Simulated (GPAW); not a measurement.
Here is a GPAW 26.7.0 calculation.

File run.py:

```python
from ase.dft.bandgap import bandgap
from ase.io import read, write
from ase.units import GPa
from gpaw import GPAW, PW

atoms = read('POSCAR')
atoms.set_initial_magnetic_moments([3.0, 0.0, 0.0])

calc = GPAW(mode=PW(800),
            xc='PBE',
            kpts={'size': (16, 16, 14), 'gamma': True},
            occupations={'name': 'fermi-dirac', 'width': 0.05},
            nbands=16,
            convergence={'density': 1e-05, 'energy': 1e-05},
            maxiter=75,
            txt='gpaw.txt')
atoms.calc = calc
energy = atoms.get_potential_energy()
forces = atoms.get_forces()
stress = atoms.get_stress()
calc.write('gs.gpw')
write('result.traj', atoms)
print(f'Energy: {energy:.6f} eV')
print('Forces (eV/A):')
print(forces.round(4))
print('Stress (GPa):', (stress / GPa).round(3))
print('Moments:', calc.get_magnetic_moments().round(3))
print('Fermi level:', round(calc.get_fermi_level(), 4), 'eV')
print(f'Gap: {bandgap(calc)[0]:.4f} eV, direct: {bandgap(calc, direct=True)[0]:.4f} eV')
```

File POSCAR:

```
CrB2
1.0
    2.9700000000      0.0000000000      0.0000000000
   -1.4850000000      2.5720954492      0.0000000000
    0.0000000000      0.0000000000      3.0700000000
Cr B
1 2
Direct
    0.0000000000      0.0000000000      0.0000000000
    0.6666666667      0.3333333333      0.5000000000
    0.3333333333      0.6666666667      0.5000000000
```

Potentials or basis: GPAW PAW data sets (gpaw-data 1.2.1), pw.

Command:

```console
$ OMP_NUM_THREADS=1 python run.py
```

(1) What does it give for the net moment?

(2) What does it give for the site moments?

(3) What does it give for the pressure?

Answers

(1) 1.38 μB per cell.

(2) Cr +1.36; B -0.01 μB.

(3) -2.4 GPa.

Caveat: a cell with one magnetic atom can't hold antiferromagnetic order, which such compounds often take.

Cost: the PBE single point behind this (3 atoms in its input) took 2.6 min of wall time on one thread of AMD EPYC 7B13 (Zen 3). The host was shared with other jobs.
